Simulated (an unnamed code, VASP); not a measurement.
**One calculation of MgS, two programs**

```
CELL_PARAMETERS angstrom
4.03462 0.00000 0.00000
-2.01731 3.49409 0.00000
0.00000 0.00000 6.43229
ATOMIC_POSITIONS crystal
Mg 0.66667 0.33333 0.49575
Mg 0.33333 0.66667 0.99575
S 0.33333 0.66667 0.37924
S 0.66667 0.33333 0.87924
```

The cell comes from a database or a generator and needn't be the stable form of this composition.

Alike in both runs: task relaxation of cell and atoms; functional PBE; k mesh 6 × 6 × 4; occupations gaussian, width 0.02 eV; no spin polarisation.

```csv
,VASP,unnamed code
version,VASP 6.6.1,unnamed code
potentials or method,"VASP PAW PBE potentials, release 64 (Mg, S)","scalar-relativistic, plane waves, PAW"
plane-wave cutoff (eV),600,420
valence electrons in the cell,16,32
```

|  | VASP | unnamed code | unnamed code less VASP |
| --- | --- | --- | --- |
| gap on the k mesh at the Fermi level, each at its own relaxed structure (eV) | 3.38 | 3.38 | -0.004 |
| relaxed volume (Å³/atom) | 23.05 | 23.10 | +0.056 |
| relaxed cell length with the largest relative difference (Å) | 6.485 | 6.491 | +0.0054 |
| energy change over the relaxation (meV/atom) | -1 | -2 | -0.3 |

The two sets of potentials don't hold the same shells in valence.

Expect the measured gap to be larger: semilocal functionals such as PBE lack the derivative discontinuity.

How long it took:

|  | VASP | unnamed code |
| --- | --- | --- |
| wall time | not given | 13 s |
| run on | 1 core | 1 thread |
| processor | Intel Xeon Platinum 8259CL (Skylake/Cascade Lake) | Arm Neoverse V2 |
| launch command | `mpirun -np 1 vasp_std > vasp.out` | `dft run input.yaml --threads 1 --pin off --max-ram 2560MiB --backend cpu --events-out ev --progress --plain --runs-dir out` |

Each time is that of a single run on a host shared with other jobs, which can slow it. The unnamed code's time covers its whole relaxation, of 5 steps. The unnamed code was a development build. These times show the scale of the cost.
